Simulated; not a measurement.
Runs of the program on NiO2. It takes space group P-3m1 (No. 164, trigonal). Conventional cell: a = 2.799 Å, b = 2.799 Å, c = 4.618 Å, α = 90.00°, β = 90.00°, γ = 120.00°. Ni (site symmetry -3m) is surrounded by 6 O at 1.88 Å. O (site symmetry 3m) has 3 Ni at 1.88 Å as nearest neighbours. The cell comes from a database or a generator and needn't be the stable form of this composition.

```csv
task,level,cell,points for each segment of the path,target pressure (GPa),gap on the mesh (eV),pressure (GPa),moment (μB),largest force (eV/Å)
band structure,PBE,as given,14,-,1.02,2.9,0.00,0.04
band structure,LDA,as given,14,-,0.88,(b),0.00,0.87
relaxation of cell and atoms,PBE,relaxed to 30 GPa,-,30,0.79,30.0,0.00,-
band structure,RPBE,as given,14,-,(a),8.0,0.00,0.21
relaxation of cell and atoms,PBE,relaxed to 20 GPa,-,20,0.81,20.0,0.00,-
band structure,PBEsol,as given,14,-,0.95,-4.6,0.00,0.47
```

Alike in all rows: potentials or basis built-in PAW; spin collinear, ferromagnetic start; k mesh 8 × 8 × 5; cutoff (eV) 420; smearing fermi-dirac 0.05 eV.

Task: Fill in the values left out.

Result: (a) 1.07; (b) -11.3.

Caveats: the starting moments weren't kept; the PAW data sets come from PBE, with cores solved anew for the run's functional, which leaves a small shift of forces and pressure (some runs); odd divisions of the mesh miss points on the zone boundary, where band edges often lie, so the gap on the mesh can be too wide (some runs); the plane-wave basis is chosen anew once the cell has moved, so the energies of steps on either side of that aren't comparable (some runs).

A k mesh can miss the band edges.

Wall-clock times with 3 atoms in the input: PBEsol band structure, 5 s; PBE band structure, 5 s; RPBE band structure, 5.3 s; LDA band structure, 6 s; PBE cell relaxation (2 runs), 29 to 30 s each. They ran on 2 threads of Arm Neoverse V1. Launch command: `dft run input.yaml --threads 2 --pin off --max-ram 5632MiB --backend cpu --events-out ev --progress --plain --runs-dir out`. The times give a sense of scale, and aren't a controlled comparison. The hosts were shared, so the times are rough. The program was a development build.
